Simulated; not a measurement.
**YSb: single point with PBE0**

YSb:

```
Sb Y
1.0
     0.00000    3.09500    3.09500
     3.09500    0.00000    3.09500
     3.09500    3.09500    0.00000
Sb Y
1 1
Cartesian
  0.0000 0.0000 0.0000
  3.0950 3.0950 3.0950
```

```
Program             : unnamed code
Task                : single point
Functional          : PBE0
Potentials or basis : built-in PAW
Cutoff              : 420 eV (not typed: the program's choice for these potentials)
k mesh              : 4 × 4 × 4
Occupations         : fermi-dirac, width 0.05 eV
Spin                : spin-orbit coupling, no magnetisation
```

```yaml
Pressure: -0.2 GPa
Band_gap_on_the_k_mesh: none (metal or under the smearing width)
```

Levels at points of the mesh, in eV from the Fermi level:
```
             k point  band 24  band 25  band 26  band 27  band 28  band 29
  (0.00, 0.00, 0.00)     1.21     1.21     1.21     1.93     1.93     1.93
 (0.00, 0.00, -0.50)    -2.59    -2.30    -2.30     4.05     4.05     4.09
(0.00, -0.50, -0.50)    -1.59    -1.09    -1.09    -0.37    -0.37     3.43
```

Run time: 53 s on 1 × NVIDIA H100 80GB HBM3 with 2 threads of AMD EPYC 7R13 Processor (Zen 3), with other jobs on the host, peak memory 2 GiB.

Caveat: the k mesh is coarse (spacing up to 0.44 Å⁻¹), so the values aren't converged, least of all with exact exchange; the PAW data sets come from PBE, with cores solved anew for the run's functional, which leaves a small shift of forces and pressure; the thresholds are loose for stress.
